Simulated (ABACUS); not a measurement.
# HgS (F-43m) in ABACUS: single point with PBE

Aim: the single point of HgS with PBE.

Program: ABACUS 3.10.1. These are calculated values, not measurements. Logs are shortened: lines on timing, memory, paths and dates and some standing lists are left out, and cuts for length are marked.

## 1. The crystal as given

Symmetry: F-43m, No. 216, cubic system. The conventional cell has a = 5.852 Å, b = 5.852 Å, c = 5.852 Å, α = 90.00°, β = 90.00°, γ = 90.00°. Hg (site symmetry -43m) has 4 S at 2.53 Å as nearest neighbours. S (site symmetry -43m) has 4 Hg at 2.53 Å as nearest neighbours.

Measurements of this composition are mostly on another form, of space group No. 152.

## 2. Single point, PBE

Contents of INPUT:

```
INPUT_PARAMETERS
suffix              HgS
calculation         scf
basis_type          lcao
pseudo_dir          ./
orbital_dir         ./
symmetry            1
dft_functional      pbe
ecutwfc             100
pseudo_rcut         10
nspin               1
nbands              17
ks_solver           genelpa
smearing_method     fd
smearing_sigma      0.00367493
scf_thr             1e-07
scf_nmax            100
mixing_type         broyden
mixing_beta         0.7
cal_force           1
cal_stress          1
out_mul             1
out_chg             1
out_pot             2
out_elf             1
```

Contents of STRU:

```
ATOMIC_SPECIES
Hg 200.5920 Hg.upf
S 32.0600 S.upf

NUMERICAL_ORBITAL
Hg_confined-atom_7au_4s3p3d1f.orb
S_confined-atom_7au_3s3p2d1f.orb

LATTICE_CONSTANT
1.8897261246

LATTICE_VECTORS
0.0000000000 2.9258500000 2.9258500000
2.9258500000 0.0000000000 2.9258500000
2.9258500000 2.9258500000 0.0000000000

ATOMIC_POSITIONS
Direct

Hg
0.0
1
0.0000000000 0.0000000000 0.0000000000 1 1 1

S
0.0
1
0.7500000000 0.7500000000 0.7500000000 1 1 1
```

Contents of KPT:

```
K_POINTS
0
Gamma
8 8 8 0 0 0
```

Potentials or basis: PseudoDojo NC SR 0.4.1 PBE standard, TZDP LCAO (the cutoffs set its grid).

Started as:

```
> OMP_NUM_THREADS=1 mpirun -np 4 abacus > log
```

running log:

```text
ABACUS v3.10.1

               Atomic-orbital Based Ab-initio Computation at UStc

 ------------------------------------------------------------------------------------

 READING GENERAL INFORMATION
                           global_out_dir = OUT.HgS/
                           global_in_card = INPUT
                               pseudo_dir = ./
                              orbital_dir = ./
                                    DSIZE = 4
                                    GSIZE = 1

 READING UNITCELL INFORMATION
                                    ntype = 2
                  lattice constant (Bohr) = 1.88973
              lattice constant (Angstrom) = 1

 READING ATOM TYPE 1
                               atom label = Hg
                      L=0, number of zeta = 4
                      L=1, number of zeta = 3
                      L=2, number of zeta = 3
                      L=3, number of zeta = 1
             number of atom for this type = 1

 READING ATOM TYPE 2
                               atom label = S
                      L=0, number of zeta = 3
                      L=1, number of zeta = 3
                      L=2, number of zeta = 2
                      L=3, number of zeta = 1
             number of atom for this type = 1

                        TOTAL ATOM NUMBER = 2
DIRECT COORDINATES
    atom                   x                   y                   z     mag                  vx                  vy                  vz
taud_Hg1            0.0000000000        0.0000000000        0.0000000000  0.0000        0.0000000000        0.0000000000        0.0000000000
taud_S1            0.7500000000        0.7500000000        0.7500000000  0.0000        0.0000000000        0.0000000000        0.0000000000

                          Volume (Bohr^3) = 338.051
                             Volume (A^3) = 50.094

 Lattice vectors: (Cartesian coordinate: in unit of a_0)
                   +0            +2.92585            +2.92585
             +2.92585                  +0            +2.92585
             +2.92585            +2.92585                  +0
 Reciprocal vectors: (Cartesian coordinate: in unit of 2 pi/a_0)
            -0.170891           +0.170891           +0.170891
            +0.170891           -0.170891           +0.170891
            +0.170891           +0.170891           -0.170891
 The esolver type has been set to : ksdft_lcao

                PAO radial cut off (Bohr) = 10

 Read in pseudopotential file is Hg.upf
                     pseudopotential type = NC
          exchange-correlation functional = PBE
                 nonlocal core correction = 1
                        valence electrons = 20
                                     lmax = 3
                           number of zeta = 4
[... 207 lines left out ...]
              searching radius is (Bohr)) = 17.3
         searching radius unit is (Bohr)) = 1.89
                         PeriodicBoundary = 1
                        Radius(unit:lat0) = 9.17
                                   glayer = [ 4, 4, 4 ]
                             glayer_minus = [ 3, 3, 3 ]

Find the coordinate range of the input atom(unit:lat0).
                                  min_tau = [ -17.6, -17.6, -17.6 ]
                                  max_tau = [ 21.9, 21.9, 21.9 ]
                                BoxNumber = [ 7, 7, 7 ]

 SETUP EXTENDED REAL SPACE GRID FOR GRID INTEGRATION
                          real space grid = [ 50, 50, 50 ]
                 big cell numbers in grid = [ 10, 10, 10 ]
             meshcell numbers in big cell = [ 5, 5, 5 ]
                        extended fft grid = [ 11, 11, 11 ]
                dimension of extened grid = [ 33, 33, 33 ]
                            UnitCellTotal = 125
              Atom number in sub-FFT-grid = 2
    Local orbitals number in sub-FFT-grid = 64
                                ParaV.nnr = 42712
                                 init_chg = atomic

 LCAO ALGORITHM --------------- ION=   1  ELEC=   1--------------------------------

 Density error is 0.0470593597958
----------------------------------------------------------
     Energy           Rydberg                 eV
----------------------------------------------------------
 E_KohnSham     -355.2902062983      -4833.9712492517
 E_Harris       -358.3574998466      -4875.7039189477
 E_Fermi        0.5890961904         8.0150648602
----------------------------------------------------------
[... 80 lines left out ...]
 Density error is 2.46508293568e-08
----------------------------------------------------------
     Energy           Rydberg                 eV
----------------------------------------------------------
 E_KohnSham     -355.3276307128      -4834.4804345332
 E_KS(sigma->0) -355.3276079176      -4834.4801243889
 E_Harris       -355.3276321199      -4834.4804536791
 E_band         -36.3186864964       -494.1410802268
 E_one_elec     -201.4509896064      -2740.8813263862
 E_Hartree      105.8787862087       1440.5547897623
 E_xc           -61.5782587698       -837.8151921878
 E_Ewald        -198.1771229549      -2696.3380854327
 E_entropy(-TS) -0.0000455904        -0.0006202887
 E_descf        0.0000000000         0.0000000000
 E_exx          0.0000000000         0.0000000000
 E_Fermi        0.6170257216         8.3950656258
----------------------------------------------------------

 charge density convergence is achieved
 final etot is -4834.4804345 eV
 EFERMI = 8.3950656258 eV
The vacuum level is 11.819494432 eV

 STATE ENERGY(eV) AND OCCUPATIONS    NSPIN == 1
 1/29 kpoint (Cartesian) = 0.0000 0.0000 0.0000 (1446 pws)
       1       -106.119     0.00390625
       2       -54.4578     0.00390625
       3       -54.4578     0.00390625
       4       -54.4578     0.00390625
       5       -4.94355     0.00390625
       6        1.23090     0.00390625
[... 9 lines left out ...]
      16        14.3510    7.23188e-55
[... 82 lines left out ...]
       4       -54.4578      0.0234375
       5       -4.84286      0.0234375
       6        1.22283      0.0234375
[... 9 lines left out ...]
      16        14.8065    4.79619e-58
      17        14.8065    4.79619e-58

[... levels at 23 further k points ...]

 correction force for each atom along direction 1 is 0.00638146
 correction force for each atom along direction 2 is 0.00552984
 correction force for each atom along direction 3 is -0.00879351
------------------------------------------------------------------------------------------
 TOTAL-FORCE (eV/Angstrom)
------------------------------------------------------------------------------------------
                       Hg1         0.0000000000         0.0000000000         0.0000000000
                        S1         0.0000000000         0.0000000000         0.0000000000
------------------------------------------------------------------------------------------

----------------------------------------------------------------
 TOTAL-STRESS (KBAR)
----------------------------------------------------------------
        45.0224675860         0.0000000000         0.0000000000
        -0.0000000000        45.0224675860        -0.0000000000
        -0.0000000000         0.0000000000        45.0224675860
----------------------------------------------------------------
 TOTAL-PRESSURE: 45.022468 KBAR

 --------------------------------------------
 !FINAL_ETOT_IS -4834.4804345332258890 eV
 --------------------------------------------
```

mulliken.txt:

```text
 0
CALCULATE THE MULLIkEN ANALYSIS FOR EACH ATOM
 Total charge:	26
Decomposed Mulliken populations
0                             Zeta of Hg              Spin 1
s                                      0              2.0015
[... 86 lines left out ...]
SUM OVER M+Zeta                                       0.1837

fz^3                                   0              0.0060
fxz^2                                  0              0.0070
fyz^2                                  0              0.0068
fzx^2-zy^2                             0              0.0181
fxyz                                   0              0.0099
fx^3-3*xy^2                            0              0.0120
f3yx^2-y^3                             0              0.0110
SUM OVER M                                            0.0708
SUM OVER M+Zeta                                       0.0708

SUM OVER M+Zeta+L                                     6.3011

Total Charge on atom:                  S              6.3011
```

It took 6.5 s on 4 MPI ranks of AMD EPYC 9B14 (Zen 4), shared host; peak memory 0.52 GiB.

What came out:

```yaml
Free_energy: -4834.4804 eV
Pressure: 4.5 GPa
Band_gap_on_the_k_mesh: none (metal or under the smearing width)
Mulliken_charges: Hg +0.30; S -0.30 e
```

Levels at points of the mesh, in eV from the Fermi level:
```tsv
k point	band 11	band 12	band 13	band 14	band 15	band 16
(0.00, 0.00, 0.00)	-0.44	-0.06	-0.06	-0.06	5.96	5.96
(0.50, 0.50, 0.50)	-5.57	-1.03	-1.03	1.56	6.71	6.71
(0.50, 0.50, 0.00)	-4.93	-2.39	-2.39	3.18	3.41	8.52
```

Caveat: the atomic orbitals were generated for these runs and aren't a published set; Mulliken charges move with the basis; the basis of atomic orbitals isn't converged, which shifts pressures, moduli and gaps. The run has no spin-orbit coupling, so splittings on Hg are missing.
